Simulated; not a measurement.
SbAs under pressure: fit and missing row

SbAs, R3m, a = 4.104 Å, c = 11.025 Å. The structure is a Materials Project entry; whether it is the stable form wasn't checked. The program: PBE, PAW, 420 eV, Γ-centred 12×12×12 mesh on 2 atoms, Gaussian smearing 0.10 eV; no spin polarisation. Cell and atoms are relaxed at each pressure, and no other structure is tried, so the rows at high pressure may lie past a change of phase.

```
V (Å³/atom) P (GPa)
     14.720    89.98
     17.591    50.00
     19.910    25.02
     22.181    12.02
     24.563     4.05
          ?     1.00
     26.798     0.00
     27.712    -0.95
```

Q: Take V0 = 26.798 Å³/atom, fit the third-order Birch–Murnaghan form to the other rows, and predict the missing volume.

A: With the Eulerian strain f = ½[(V0/V)^(2/3) − 1] and y = P/[3f(1 + 2f)^(5/2)], the form is the line y = B0 + 1.5 B0 (B0′ − 4) f. Rows (f, y): 0.24547, 45.0; 0.16198, 51.0; 0.10952, 46.4; 0.06718, 43.5; 0.02989, 39.1; -0.01106, 30.3. Means f = 0.1005, y = 42.550; Σ(Δf)² = 0.04342, ΣΔfΔy = 2.488; the slope is their ratio. y = 36.79 + 57.30 f GPa, so B0 = 36.8 GPa and B0′ = 4 + 2 × (57.30)/(3 × 36.79) = 5.04. P = 1.00 GPa is met at f = 0.00857 (y = 37.28), so V = V0 (1 + 2f)^(−3/2) = 26.124 Å³/atom. The run gave 26.101 Å³/atom, so the fit is 0.023 Å³/atom too high, within the rms miss on the fitted rows (0.271 Å³/atom). With a term in f² added B0′ becomes 8.19, so this figure hangs on the form.

The mesh isn't the same in all rows (12×12×12, 15×15×15).

Time and hardware: 8 of the runs behind this (inputs of 2 atoms) took 32 s to 2.3 min of wall time each (median 69 s), on one thread (processor not recorded). Of these: PBE cell relaxation, 2.3 min. The program was a development build.
